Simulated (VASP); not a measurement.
# PtS (P4_2/mmc) in VASP: notebook

The runs below take PtS through single point, relaxation of cell and atoms, with PBE.

All numbers are computed with VASP 6.6.1; they aren't measurements. Logs are shortened: lines on timing, memory, paths and dates and some standing lists are left out, and cuts for length are marked.

## 1. The structure

The structure is tetragonal, space group P4_2/mmc (No. 131). Conventional cell: a = 3.494 Å, b = 3.494 Å, c = 6.116 Å, α = 90.00°, β = 90.00°, γ = 90.00°. Pt (site symmetry mmm) has 4 S at 2.32 Å as nearest neighbours. S (site symmetry -4m2) is surrounded by 4 Pt at 2.32 Å.

The cell comes from a database or a generator and needn't be the stable form of this composition.

## 2. Single point, PBE

File INCAR:

```
PREC = Accurate
ENCUT = 520
EDIFF = 1E-6
ISMEAR = 0
SIGMA = 0.1
LREAL = False
LASPH = True
NELM = 80
ALGO = Normal
ISIF = 2
LWAVE = False
LCHARG = False
GGA = PE
NBANDS = 24
```

File KPOINTS:

```
Automatic mesh
0
Gamma
  6 6 4
```

File POSCAR:

```
PtS
1.0
    3.4944617300      0.0000000000      0.0000000000
    0.0000000000      3.4944617300      0.0000000000
    0.0000000000      0.0000000000      6.1162938900
Pt S
2 2
Direct
    0.5000000000      0.0000000000      0.5000000000
    0.0000000000      0.5000000000      0.0000000000
    0.0000000000      0.0000000000      0.7500000000
    0.0000000000      0.0000000000      0.2500000000
```

Potentials or basis: VASP PAW PBE potentials, release 64 (Pt, S).

Command:

```console
> cat potpaw_PBE.64/Pt/POTCAR potpaw_PBE.64/S/POTCAR > POTCAR
> mpirun -np 1 vasp_std > vasp.out
```

OUTCAR:

```text
PREC = Accurate
   ENCUT = 520
   EDIFF = 1E-6
   ISMEAR = 0
   LREAL = False
   LASPH = True
   NELM = 80
   ISIF = 2
   GGA = PE

 ion  position               nearest neighbor table
   1  0.500  0.000  0.500-   3 2.32   4 2.32   3 2.32   4 2.32
   2  0.000  0.500  0.000-   3 2.32   4 2.32   3 2.32   4 2.32
   3  0.000  0.000  0.750-   1 2.32   2 2.32   2 2.32   1 2.32
   4  0.000  0.000  0.250-   1 2.32   2 2.32   2 2.32   1 2.32

  LATTYP: Found a simple tetragonal cell.
 ALAT       =     3.4944617300
 C/A-ratio  =     1.7502821214

  Lattice vectors:

 A1 = (   3.4944617300,   0.0000000000,   0.0000000000)
 A2 = (   0.0000000000,   3.4944617300,   0.0000000000)
 A3 = (   0.0000000000,   0.0000000000,   6.1162938900)

Analysis of symmetry for initial positions (statically):
=====================================================================
 Subroutine PRICEL returns:
 Original cell was already a primitive cell.

 Routine SETGRP: Setting up the symmetry group for a
 simple tetragonal supercell.

 Subroutine GETGRP returns: Found 16 space group operations
 (whereof  8 operations were pure point group operations)
 out of a pool of 16 trial point group operations.

The static configuration has the point symmetry D_2h.
 The point group associated with its full space group is D_4h.

Analysis of symmetry for dynamics (positions and initial velocities):
=====================================================================
 Subroutine PRICEL returns:
 Original cell was already a primitive cell.

 Routine SETGRP: Setting up the symmetry group for a
 simple tetragonal supercell.

 Subroutine GETGRP returns: Found 16 space group operations
 (whereof  8 operations were pure point group operations)
 out of a pool of 16 trial point group operations.

The dynamic configuration has the point symmetry D_2h.
 The point group associated with its full space group is D_4h.

 Subroutine INISYM returns: Found 16 space group operations
 (whereof  8 operations are pure point group operations),
 and found     1 'primitive' translations

----------------------------------------------------------------------------------------

                                     Primitive cell

  volume of cell :      74.6877

  direct lattice vectors                    reciprocal lattice vectors
     3.494461730  0.000000000  0.000000000     0.286167106  0.000000000  0.000000000
     0.000000000  3.494461730  0.000000000     0.000000000  0.286167106  0.000000000
     0.000000000  0.000000000  6.116293890     0.000000000  0.000000000  0.163497703

  length of vectors
     3.494461730  3.494461730  6.116293890     0.286167106  0.286167106  0.163497703

  position of ions in fractional coordinates (direct lattice)
     0.500000000  0.000000000  0.500000000
     0.000000000  0.500000000  0.000000000
     0.000000000  0.000000000  0.750000000
     0.000000000  0.000000000  0.250000000

  ion indices of the primitive-cell ions
   primitive index   ion index
                 1           1
                 2           2
                 3           3
                 4           4

----------------------------------------------------------------------------------------

 KPOINTS: Automatic mesh

Automatic generation of k-mesh.
 Grid dimensions read from file:
 generate k-points for:    6    6    4

 Generating k-lattice:

  Cartesian coordinates                     Fractional coordinates (reciprocal lattice)
     0.047694518  0.000000000  0.000000000     0.166666667  0.000000000  0.000000000
     0.000000000  0.047694518  0.000000000     0.000000000  0.166666667  0.000000000
     0.000000000  0.000000000  0.040874426     0.000000000  0.000000000  0.250000000

  Length of vectors
     0.047694518  0.047694518  0.040874426

  Shift w.r.t. Gamma in fractional coordinates (k-lattice)
     0.000000000  0.000000000  0.000000000

 Subroutine IBZKPT returns following result:
 ===========================================

 Found     30 irreducible k-points:

 Following reciprocal coordinates:
            Coordinates               Weight
  0.000000  0.000000  0.000000      1.000000
  0.166667  0.000000  0.000000      4.000000
  0.333333  0.000000  0.000000      4.000000
  0.500000  0.000000  0.000000      2.000000
  0.166667  0.166667  0.000000      4.000000
  0.333333  0.166667  0.000000      8.000000
[... 16 lines left out ...]
  0.333333  0.000000  0.500000      4.000000
  0.500000  0.000000  0.500000      2.000000
 [... further k-points ...]
   k-points           NKPTS =     30   k-points in BZ     NKDIM =     30   number of bands    NBANDS=     24
   number of dos      NEDOS =    301   number of ions     NIONS =      4
   total plane-waves  NPLWV =  37632
   dimension x,y,z NGX =    28 NGY =   28 NGZ =   48
   dimension x,y,z NGXF=    56 NGYF=   56 NGZF=   96
   ions per type =               2   2
   NGX,Y,Z   is equivalent  to a cutoff of  13.32, 13.32, 13.05 a.u.
   NGXF,Y,Z  is equivalent  to a cutoff of  26.64, 26.64, 26.09 a.u.
 SYSTEM =  unknown system
   PREC   = accura    normal or accurate (medium, high low for compatibility)
   ISTART =      0    job   : 0-new  1-cont  2-samecut
   ICHARG =      2    charge: 1-file 2-atom 10-const
   ISPIN  =      1    spin polarized calculation?
   LNONCOLLINEAR =      F non collinear calculations
   LSORBIT =      F    spin-orbit coupling
   LASPH  =      T    aspherical Exc in radial PAW
   ENCUT  =  520.0 eV  38.22 Ry    6.18 a.u.   6.50  6.50 11.37*2*pi/ulx,y,z
   NELM   =     80;   NELMIN=  2; NELMDL= -5     # of ELM steps
   EDIFF  = 0.1E-05   stopping-criterion for ELM
   LREAL  =      F    real-space projection
   EDIFFG = 0.1E-04   stopping-criterion for IOM
   NSW    =      0    number of steps for IOM
   IBRION =     -1    ionic relax: 0-MD 1-quasi-New 2-CG
   NFREE  =      0    steps in history (QN), initial steepest desc. (CG)
   ISIF   =      2    stress and relaxation
   ISYM   =      2    0-nonsym 1-usesym 2-fastsym
   POTIM  = 0.5000    time-step for ionic-motion
   TEBEG  =    0.0;   TEEND  =   0.0 temperature during run
   PSTRESS=    0.0 pullay stress
   NELECT =      32.0000    total number of electrons
   NUPDOWN=      -1.0000    fix difference up-down
   EMIN   =  10.00;   EMAX   =-10.00  energy-range for DOS
   EFERMI =   0.00;   METHOD = LEGACY
   ISMEAR =     0;   SIGMA  =   0.10  broadening in eV -4-tet -1-fermi 0-gaus
   EFERMI_NEDOS =   21; number of points for ismear=-14 and -15
   IALGO  =     38    algorithm
   IMIX   =      4    mixing-type and parameters
     AMIX     =   0.40;   BMIX     =  1.00
     AMIX_MAG =   1.60;   BMIX_MAG =  1.00
  volume/ion in A,a.u.               =      18.67       126.00
  Fermi-wavevector in a.u.,A,eV,Ry     =   1.234171  2.332244 20.724081  1.523177
  Thomas-Fermi vector in A             =   2.368871
   LORBIT       =      0    0 simple, 1 ext, 2 COOP (PROOUT), +10 PAW based schemes
   GGA     = PE    functional components
   LHFCALC =     F    Hartree Fock is set to
   AEXX    =    0.0000 exact exchange contribution
   IVDW    =     0    specifies the selected vdW correction
   LEPSILON=     F    determine dielectric tensor
   LRPA    =     F    only Hartree local field effects (RPA)
 non-spin polarized calculation
 Gauss-broadening in eV      SIGMA  =   0.10
  energy-cutoff  :      520.00
  volume of cell :       74.69
 maximum number of plane-waves:      2038
 NGX is ok and might be reduce to    28
   NGX = 13   NGY = 13   NGZ = 23

 number of electron      32.0000005 magnetization

 Free energy of the ion-electron system (eV)
  ---------------------------------------------------
  ext. energy  EPLUGINS =         0.00000000
  ---------------------------------------------------
  free energy    TOTEN  =       -22.13995703 eV

  energy without entropy =      -22.13993077  energy(sigma->0) =      -22.13994390

 E-fermi :   6.9160     XC(G=0): -10.8389

 val. band max:        6.7057120389   @ k =   0.5000   0.5000   0.0000
 cond. band min:       7.1023251967   @ k =   0.5000   0.5000   0.0000
 fundamental gap:      0.3966131579
 Fermi energy:         6.9159853439

 k-point     1 :       0.0000    0.0000    0.0000
  band No.  band energies     occupation
      1      -8.7082      2.00000
      2      -6.5779      2.00000
      3      -2.0996      2.00000
      4       0.4463      2.00000
      5       0.4463      2.00000
      6       2.4482      2.00000
[... 16 lines left out ...]
     23      14.3374      0.00000
     24      14.3374      0.00000

 k-point     2 :       0.1667    0.0000    0.0000
  band No.  band energies     occupation
      1      -8.5165      2.00000
      2      -6.6345      2.00000
      3      -1.8335      2.00000
      4       0.5042      2.00000
      5       0.5492      2.00000
      6       1.9131      2.00000
[... 16 lines left out ...]
     23      14.7799      0.00000
     24      14.9952      0.00000

 k-point     3 :       0.3333    0.0000    0.0000
  band No.  band energies     occupation
      1      -8.0881      2.00000
      2      -6.7481      2.00000
      3      -1.1975      2.00000
      4       0.4231      2.00000
      5       0.6249      2.00000
      6       0.9534      2.00000
[... 16 lines left out ...]
     23      15.5784      0.00000
     24      16.5380      0.00000
[... 514 lines left out ...]
 k-point    23 :       0.3333    0.0000    0.5000
  band No.  band energies     occupation
      1      -7.8596      2.00000
      2      -7.1131      2.00000
      3      -0.6692      2.00000
      4       0.3273      2.00000
      5       0.4820      2.00000
      6       1.6045      2.00000
[... 16 lines left out ...]
     23      15.9376      0.00000
     24      16.0161      0.00000

 k-point    24 :       0.5000    0.0000    0.5000
  band No.  band energies     occupation
      1      -7.8553      2.00000
      2      -6.7899      2.00000
      3      -0.7023      2.00000
      4      -0.3879      2.00000
      5       0.4699      2.00000
      6       1.5842      2.00000
[... 16 lines left out ...]
     23      15.1160      0.00000
     24      15.5394      0.00000

 [... further k-points ...]

------------------------ aborting loop because EDIFF is reached ----------------------------------------

  FORCE on cell =-STRESS in cart. coord.  units (eV):
  Direction    XX          YY          ZZ          XY          YZ          ZX
  --------------------------------------------------------------------------------------
  -------------------------------------------------------------------------------------
  Total        1.1426387      1.1426387      0.9530087      0.0000000      0.0000000      0.0000000
  in kB       24.5115399     24.5115399     20.4436537      0.0000000      0.0000000      0.0000000
  external PRESSURE =      23.1555779 kB  Pullay stress =       0.0000000 kB

 VOLUME and BASIS-vectors are now :
 -----------------------------------------------------------------------------
  energy-cutoff  :      520.00
  volume of cell :       74.69
      direct lattice vectors                 reciprocal lattice vectors
     3.494461730  0.000000000  0.000000000     0.286167106  0.000000000  0.000000000
     0.000000000  3.494461730  0.000000000     0.000000000  0.286167106  0.000000000
     0.000000000  0.000000000  6.116293890     0.000000000  0.000000000  0.163497703

 POSITION                                       TOTAL-FORCE (eV/Angst)
 -----------------------------------------------------------------------------------
      1.74723      0.00000      3.05815         0.000000     -0.000000     -0.000000
      0.00000      1.74723      0.00000         0.000000     -0.000000     -0.000000
      0.00000      0.00000      4.58722         0.000000     -0.000000      0.000000
      0.00000      0.00000      1.52907        -0.000000      0.000000      0.000000
 -----------------------------------------------------------------------------------
    total drift:                                0.000000      0.000000      0.000000

  FREE ENERGIE OF THE ION-ELECTRON SYSTEM (eV)
  ---------------------------------------------------
  free  energy   TOTEN  =       -22.1399570315 eV

  energy  without entropy=      -22.1399307683  energy(sigma->0) =      -22.13994390
```

It took 44 s on 1 thread of Intel Xeon Platinum 8488C (Sapphire Rapids), shared host; peak memory 0.2 GiB.

Results:

- Free energy: -22.1400 eV
- Pressure: 2.3 GPa
- Band gap on the k mesh: 0.40 eV, direct

Stress tensor (GPa, compression positive):
```
2.45 0.00 0.00
0.00 2.45 0.00
0.00 0.00 2.04
```

Caveat: spin-orbit coupling is left out, which moves the levels of the heavy elements.

## 3. Single point, PBE

This run uses another cell than the first one, of 19.06 Å³/atom, 1.021 times its volume.

File INCAR:

```
PREC = Accurate
ENCUT = 520
EDIFF = 1E-7
ISMEAR = 0
SIGMA = 0.02
LREAL = False
LASPH = True
NELM = 60
ALGO = Fast
ISIF = 2
LWAVE = False
LCHARG = False
GGA = PE
NBANDS = 24
```

File KPOINTS:

```
Automatic mesh
0
Gamma
  10 10 6
```

File POSCAR:

```
PtS
1.0
    3.5315841847      0.0000000000      0.0000000000
    0.0000000000      3.5315841847      0.0000000000
    0.0000000000      0.0000000000      6.1122473582
Pt S
2 2
Direct
    0.5000000000      0.0000000000      0.5000000000
    0.0000000000      0.5000000000      0.0000000000
    0.0000000000      0.0000000000      0.7500000000
    0.0000000000      0.0000000000      0.2500000000
```

Potentials or basis: VASP PAW PBE potentials, release 64 (Pt, S).

Command:

```console
> cat potpaw_PBE.64/Pt/POTCAR potpaw_PBE.64/S/POTCAR > POTCAR
> mpirun -np 1 vasp_std > vasp.out
```

It took 2.2 min on 1 thread of Intel Xeon Platinum 8488C (Sapphire Rapids), shared host; peak memory 0.27 GiB.

It converged, with:

- Free energy: -22.1573 eV
- Pressure: -0.3 GPa
- Band gap on the k mesh: 0.35 eV, direct

Stress tensor (GPa, compression positive):
```
-0.29  0.00  0.00
 0.00 -0.29  0.00
 0.00  0.00 -0.37
```

Levels at points of the mesh, in eV from the valence-band top:
| k point | band 13 | band 14 | band 15 | band 16 | band 17 | band 18 | band 19 | band 20 |
| --- | --- | --- | --- | --- | --- | --- | --- | --- |
| (0.00, 0.00, 0.00) | -2.05 | -1.76 | -1.74 | -1.36 | 3.35 | 3.35 | 3.51 | 5.29 |
| (0.50, 0.00, 0.00) | -1.99 | -0.88 | -0.40 | -0.36 | 1.53 | 2.59 | 2.70 | 4.96 |
| (0.50, 0.50, 0.00) | -2.27 | -1.76 | 0.00 | 0.00 | 0.35 | 1.47 | 4.08 | 5.82 |
| (0.00, 0.00, 0.50) | -1.90 | -1.90 | -0.34 | -0.34 | 1.48 | 1.48 | 5.56 | 5.56 |
| (0.50, 0.00, 0.50) | -2.06 | -1.77 | -1.68 | -0.49 | 1.97 | 3.38 | 3.96 | 5.59 |
| (0.50, 0.50, 0.50) | -1.04 | -1.04 | -0.20 | -0.20 | 1.58 | 1.58 | 3.47 | 3.47 |

Caveat: spin-orbit coupling is left out, which moves the levels of the heavy elements. A k mesh can miss the band edges.

## 4. Relaxation of cell and atoms, PBE

File INCAR:

```
SYSTEM = PtS
PREC = Accurate ; ENCUT = 600
EDIFF = 1E-6 ; ISMEAR = 0
SIGMA = 0.02 ; LREAL = .False.
LASPH = .True. ; NELM = 80
ALGO = Fast ; ISIF = 3
LWAVE = .False. ; LCHARG = .False.
GGA = PE ; IBRION = 2
NSW = 100 ; EDIFFG = -0.01
```

File KPOINTS:

```
Automatic mesh
0
Gamma
  10 10 6
  0 0 0
```

File POSCAR:

```
PtS
1.0
    3.4944617300      0.0000000000      0.0000000000
    0.0000000000      3.4944617300      0.0000000000
    0.0000000000      0.0000000000      6.1162938900
Pt S
2 2
Direct
    0.5000000000      0.0000000000      0.5000000000
    0.0000000000      0.5000000000      0.0000000000
    0.0000000000      0.0000000000      0.7500000000
    0.0000000000      0.0000000000      0.2500000000
```

Command:

```console
> cat potpaw_PBE.64/Pt/POTCAR potpaw_PBE.64/S/POTCAR > POTCAR
> mpirun -np 1 vasp_std > vasp.out
```

Wall time 5.6 min (1 thread of Intel Xeon Platinum 8488C (Sapphire Rapids), shared host); peak memory 0.29 GiB.

Results (log left out):

```yaml
Free_energy: -22.1579 eV
Relaxed_volume: 19.02 Å³/atom
Relaxed_cell: a = 3.529 Å, b = 3.529 Å, c = 6.109 Å, α = 90.00°, β = 90.00°, γ = 90.00°
Space_group_after_relaxing_to_0.05_Å: P4_2/mmc (No. 131)
Energy_gained_by_relaxing: 2.6 meV/atom
Ionic_steps: 5
Pressure_after_relaxing: 0.0 GPa
Band_gap_on_the_k_mesh: 0.36 eV, direct
```

The path:
| step | energy change (eV) | largest force (eV/Å) | pressure (GPa) | volume (Å³) |
| --- | --- | --- | --- | --- |
| 1 | 0.0000 | 0.0000 | 2.31 | 74.69 |
| 2 | 0.0076 | 0.0000 | -3.00 | 77.64 |
| 3 | -0.0086 | 0.0000 | -0.03 | 75.91 |
| 4 | -0.0101 | 0.0000 | -0.01 | 76.01 |
| 5 | -0.0104 | 0.0000 | 0.00 | 76.09 |

Final structure:
```xyz
4
Lattice="3.5292 0.0000 0.0000 0.0000 3.5292 0.0000 0.0000 0.0000 6.1090" Properties=species:S:1:pos:R:3 pbc="T T T"
Pt    1.7646    0.0000    3.0545
Pt    0.0000    1.7646    0.0000
S     0.0000    0.0000    4.5818
S     0.0000    0.0000    1.5273
```

Levels at points of the mesh, in eV from the valence-band top:
| k point | band 12 | band 13 | band 14 | band 15 | band 16 | band 17 | band 18 | band 19 | band 20 |
| --- | --- | --- | --- | --- | --- | --- | --- | --- | --- |
| (0.00, 0.00, 0.00) | -2.05 | -2.05 | -1.77 | -1.75 | -1.36 | 3.36 | 3.36 | 3.53 | 5.29 |
| (0.50, 0.00, 0.00) | -2.24 | -2.00 | -0.88 | -0.41 | -0.36 | 1.53 | 2.60 | 2.71 | 4.97 |
| (0.50, 0.50, 0.00) | -2.28 | -2.28 | -1.77 | 0.00 | 0.00 | 0.36 | 1.46 | 4.10 | 5.82 |
| (0.00, 0.00, 0.50) | -2.15 | -1.90 | -1.90 | -0.34 | -0.34 | 1.49 | 1.49 | 5.57 | 5.57 |
| (0.50, 0.00, 0.50) | -2.27 | -2.06 | -1.77 | -1.69 | -0.50 | 1.98 | 3.39 | 3.95 | 5.60 |
| (0.50, 0.50, 0.50) | -2.36 | -1.04 | -1.04 | -0.20 | -0.20 | 1.58 | 1.58 | 3.47 | 3.47 |

Caveat: spin-orbit coupling is left out, which moves the levels of the heavy elements.

## 5. Overview

| task | cell | k mesh | cutoff (eV) | smearing | gap on the mesh (eV) | pressure (GPa) |
| --- | --- | --- | --- | --- | --- | --- |
| single point | P4_2/mmc, 18.67 Å³/atom | 6 × 6 × 4 | 520 | gaussian 0.1 eV | 0.40 | 2.3 |
| single point | P4_2/mmc, 19.06 Å³/atom | 10 × 10 × 6 | 520 | gaussian 0.02 eV | 0.35 | -0.3 |
| relaxation of cell and atoms | relaxed | 10 × 10 × 6 | 600 | gaussian 0.02 eV | 0.36 | 0.0 |

Alike in all rows: level PBE; potentials or basis VASP PAW PBE potentials, release 64 (Pt, S); no spin polarisation.

Caveats: spin-orbit coupling is left out, which moves the levels of the heavy elements.

Total energies depend on the potentials used, so only differences within one code and one set of settings carry meaning.
